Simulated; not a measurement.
LaCuSO: reading a single point

```
O S La Cu
1.0
     4.05231    0.00000    0.00000
     0.00000    4.05231    0.00000
     0.00000    0.00000    8.63692
O S La Cu
2 2 2 2
Direct
  0.25000 0.75000 0.00000
  0.75000 0.25000 0.00000
  0.25000 0.25000 0.66100
  0.75000 0.75000 0.33900
  0.25000 0.25000 0.14780
  0.75000 0.75000 0.85220
  0.25000 0.75000 0.50000
  0.75000 0.25000 0.50000
```

Single point with r2SCAN, with U_eff = 5.33 eV on Cu d (all-electron-ortho-atomic projectors), collinear spin. Cutoff 500 eV, PAW datasets, 6×6×3 Γ-centred k mesh, fermi-dirac filling (width 0.1 eV).

The state carries no moments; the state need not be the lowest.

(1) What does the stress say?

(2) Metal or insulator? Give the gap.

(3) Which element gives electrons and which takes them?

(4) Which atom feels the largest force, and which way?

(5) Describe some of the short contacts.

Origin: a database entry at a rescaled volume. Caveats: the input typed no starting moments.

## Answers

(1) The pressure is -3.9 GPa (compression positive), so with the atoms held at these fractions the cell would first shrink. The principal stresses -4.4, -4.4, -2.9 GPa differ, so its shape would change too.

(2) The gap is 2.57 eV, direct at the points sampled. A semilocal functional usually gives too small a gap.

(3) Bader charges in e: La +2.08, Cu +0.40, S -1.13, O -1.34. In the mean La gives up most and O takes most.

(4) The largest is on La5 (and as large on other atoms): 0.63 eV/Å, components (0.00, 0.00, -0.63). It makes 58° with the line to a nearest neighbour, O1 at 2.39 Å.

(5) O–La at 2.39 Å: least valence density 0.44 e/Å³ and ELF 0.21 there. S–Cu at 2.46 Å: least valence density 0.36 e/Å³ and ELF 0.18 there. Cu–Cu at 2.87 Å: least valence density 0.15 e/Å³ and ELF 0.13 there. Both are smooth PAW fields, read partly inside the augmentation spheres.

Time and hardware: the run behind this (8 atoms in its input) took 96 s of wall time on one thread (processor not recorded). The program was a development build.
